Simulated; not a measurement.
# SrMoO4: the gap from level to level

A database entry relaxed whole under r2SCAN at zero pressure (I4_1/a, No. 88):

```xyz
12
Lattice="0.0000 5.4120 0.0000 5.4120 0.0000 0.0000 2.7060 2.7060 -5.9926" Properties=species:S:1:pos:R:3 pbc="T T T"
Sr    5.4120    6.7649   -4.4944
Sr    2.7060    1.3530   -1.4981
Mo    2.7060    4.0590   -4.4944
Mo    5.4120    4.0590   -1.4981
O     3.9848    3.3136   -5.4718
O     6.1574    5.3378   -2.4756
O     6.8391    4.8044   -5.4718
O     4.6666    2.7801   -2.4756
O     4.1331    4.8044   -0.5207
O     1.9606    2.7801   -3.5170
O     1.2789    3.3136   -0.5207
O     3.4514    5.3378   -3.5170
```

Single points on this cell with plane-wave PAW DFT (r2SCAN 500 eV, hybrids 420 eV; fermi-dirac occupations of width 0.020 eV; no moments): r2SCAN on a 6×6×6 Γ-centred mesh; HSE06 on a 2×2×2 Γ-centred mesh; PBE0 on a 2×2×2 Γ-centred mesh.

Question: What does each level give for gap and charges?

Answer: The runs give:

```csv
level,"gap (eV), or kind",pressure (GPa),Bader charge of Sr (e),Bader charge of Mo (e),Bader charge of O (e)
r2SCAN,4.16,0.0,+1.69,+2.75,-1.11
HSE06,5.25,-1.9,+1.70,+2.81,-1.13
PBE0,6.03,-2.1,+1.70,+2.82,-1.13
```

Under r2SCAN the gap is 4.16 eV, over mesh and band path. HSE06 moves it by +1.09 eV and PBE0 by +1.86 eV; PBE0 keeps its exact exchange at long range, which widens the gap over HSE06's by 0.78 eV on their common mesh. The charge on Mo goes from +2.75 to +2.81 e under HSE06.

Caveats: the relaxation kept the start's symmetry; HSE06 is read on its mesh and at the zone's corners, PBE0 on its mesh alone; hybrid pressures are good to a few tenths of a GPa; pressure is positive in compression.

Cost: 4 timed runs behind this (inputs of 12 atoms) took 23 to 89 s of wall time each, on 2 threads of AMD EPYC 9R45 (Zen 5). Launch command: `dft run input.yaml --threads 2 --pin off --max-ram 6144MiB --backend cpu --events-out ev --progress --plain --runs-dir out`. The hosts were shared, so the times are rough. The program was a development build.
